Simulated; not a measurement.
# Ti$_{2}$C: a faulty run and its cure

Intended: Ti$_{2}$C, r2SCAN, plane waves and PAW. The input:

```yaml
crystal:
  lattice:
    - [1.540698181, 0.8895225095, 4.8137698526]
    - [-1.540698181, 0.8895225095, 4.8137698526]
    - [0.0, -1.779045019, 4.8137698526]
  atoms:
    - { symbol: Ti, position: [0.2657487911, 0.1830457556, 0.2884663002] }
    - { symbol: Ti, position: [0.7076403146, 0.8028968997, 0.776128927] }
    - { symbol: C, position: [0.4766498835, 0.4762964477, 0.5439943281] }
basis:
  ecutwfc: 500
kpoints:
  mp_grid: { grid: [6, 6, 6] }
hamiltonian:
  xc: r2scan
scf:
  occupations: { method: gaussian, width: 0.1 }
output:
  forces: true
  stress: true
  eigenvalues: true
relax:
  adjacent_minimum: "off"
  f_tol: 0.005
  max_steps: 3
  cell: { stress_tol: 0.05 }
```

Command:

```bash
dft run input.yaml --threads 1 --pin off --max-ram 2560MiB --backend cpu --events-out ev --progress --plain --runs-dir out
```

The program printed (HF is the Harris–Foulkes energy, dr2 the density residual in eV):

```text
SCF iter   2: HF=-5262.208638 eV  Δρ=5.58e-3  dr2=1.25e-2  dr2_τ=2.30e-3
SCF iter   3: HF=-5262.209217 eV  Δρ=3.22e-3  dr2=4.25e-3  dr2_τ=3.32e-4
SCF iter   4: HF=-5262.209769 eV  Δρ=2.06e-3  dr2=2.34e-3  dr2_τ=1.46e-4
   ...
SCF 1 converged in 8 iterations: F = -5262.209894 eV  dr2 = 3.67e-8
relax step   1: F+E_penalty+E_count = -5262.20989384 eV  Δ(F+E_penalty+E_count) = +0.000e0 eV  max|allowed force component| = 2.480e0 eV/Å  Δτ_max = 0.0000 Å  P = +8.384 GPa  Ω = 39.583 Å³  (8 SCF iters, dr2 threshold 1.00e-7 eV, accepted)
Crystal: 3 atoms, lattice volume = 37.849 Å³
Basis set: ecut = 500 eV, 975 PW (Γ), FFT grids on a1−a3, a2−a3, a3, exchange–correlation on 96×96×160 points (64 copies of the dense FFT grid, shifted against one another)
Initial density: handed on by an earlier stage of this run
SCF 2 converged in 9 iterations: F = -5262.499975 eV  dr2 = 2.79e-8
relax step   2: F+E_penalty+E_count = -5262.49997471 eV  Δ(F+E_penalty+E_count) = -2.901e-1 eV  max|allowed force component| = 9.831e-1 eV/Å  Δτ_max = 0.1589 Å  P = +6.664 GPa  Ω = 37.849 Å³  energy of the carried Pulay correction = +1.020e-3 eV  (9 SCF iters, dr2 threshold 3.00e-7 eV, accepted)
Crystal: 3 atoms, lattice volume = 39.684 Å³
Basis set: ecut = 500 eV, 1023 PW (Γ), FFT grids on a1−a3, a2−a3, a3, exchange–correlation on 96×96×160 points (64 copies of the dense FFT grid, shifted against one another)
SCF iter   9: HF=-5262.608050 eV  Δρ=2.36e-6  dr2=2.36e-9  dr2_τ=1.06e-10
SCF iter  10: HF=-5262.608050 eV  Δρ=6.49e-7  dr2=1.50e-10  dr2_τ=1.06e-11
SCF iter  11: F=-5262.608050 eV  HF=-5262.608050 eV  Δρ=2.21e-7  dr2=1.87e-11  dr2_τ=1.22e-12
SCF 3 converged in 11 iterations: F = -5262.608050 eV  dr2 = 1.87e-11
relax step   3: F+E_penalty+E_count = -5262.60805025 eV  Δ(F+E_penalty+E_count) = -1.081e-1 eV  max|allowed force component| = 4.117e-1 eV/Å  Δτ_max = 0.0503 Å  P = -0.230 GPa  Ω = 39.684 Å³  energy of the carried Pulay correction = -5.795e-5 eV  (11 SCF iters, accepted)
Step failed. What follows is not a result of the run: it is the report of the last solve that finished, which converged after 11 SCF iterations.
Free energy (F): -5262.608050 eV
E sigma→0 (E₀):  -5262.600698 eV
Entropy (-TS):   -0.014705 eV (-4.902 meV/atom)
Fermi energy:    13.362453 eV
--- Forces (eV/Å), atoms counted from 1 ---
  atom   1  Ti    -0.09472335    -0.02327580    -0.25899112
  atom   2  Ti     0.41168339    -0.23714956    -0.10421827
  atom   3  C     -0.31696087     0.26043704     0.36320523
--- Stress (GPa, compression-positive) ---
        0.956032      -2.068100      -1.995016
       -2.068101      -0.646286       0.931793
       -1.995015       0.931793      -1.275896
  P = ⅓ Tr σ = -0.3220 GPa (-3.220 kbar)
```

Task: Name the fault and the cure.

Result: The fault is a relaxation cut at too few steps. Forces or stress still stood over their tolerances at the last step allowed. The cure is more steps.

Mended input, as a difference:

```diff
 relax:
-  max_steps: 3
+  max_steps: 100
```

The mended run converges, with a largest force of 0.002 eV/Å, no gap.

The mended run took 2.9 min on 1 thread of Oxide Virtual Turin-like Processor (Zen 5), with other jobs on the host, peak memory 0.57 GiB.